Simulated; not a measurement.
## YTl: strain energy, fitted

YTl, Pm-3m, a = 3.736 Å. The structure is a COD entry; whether it is the stable form wasn't checked. The program: PBEsol, PAW, 420 eV, Γ-centred 14×14×14 mesh on 2 atoms, Gaussian smearing 0.10 eV; no spin polarisation. Series: equal strain along all axes, cell held, atoms fixed by symmetry; x is the strain in per cent. y is the free energy over the unstrained cell, V0 = 26.069 Å³/atom.

```tsv
x (%)	y (meV/atom)
-6.0	206.29
-4.0	84.11
-2.0	19.02
0.0	0.00
2.0	?
4.0	64.00
6.0	134.00
```

**Question.** Fit y = c2 x² + c3 x³ to the other rows, turn c2 into a modulus, and predict the missing energy.

**Answer.** Least squares on the rows shown. y = 4.7086 x² − 0.16642 x³. In eV per unit strain² c2 is 47.09; the stiffness is B for this strain (E = 9/2 B V0 ε², shape held): 2 × 47.09 × 160.2 / (9 × 26.069) = 64 GPa. The unstrained cell keeps some stress along the strain, worth a slope of 0.37 meV/atom per %, which the form leaves out. At x = 2.0 the fit asked for gives 17.50 meV/atom. The run gave 17.53 meV/atom, so the fit is 0.03 meV/atom too low, within the rms miss on the fitted rows (1.11 meV/atom).

Spin–orbit coupling is left out, which can shift energies with elements as heavy as these.

Cost: 7 of the runs behind this (PBEsol single point; inputs of 2 atoms) took 3 to 6.3 s of wall time each (median 4.2 s), on one thread of Arm Neoverse V1 or Arm Neoverse V2. Launch command: `dft run input.yaml --threads 1 --pin off --max-ram 2560MiB --backend cpu --events-out ev --progress --plain --runs-dir out`. The hosts were shared, and the program was a development build.
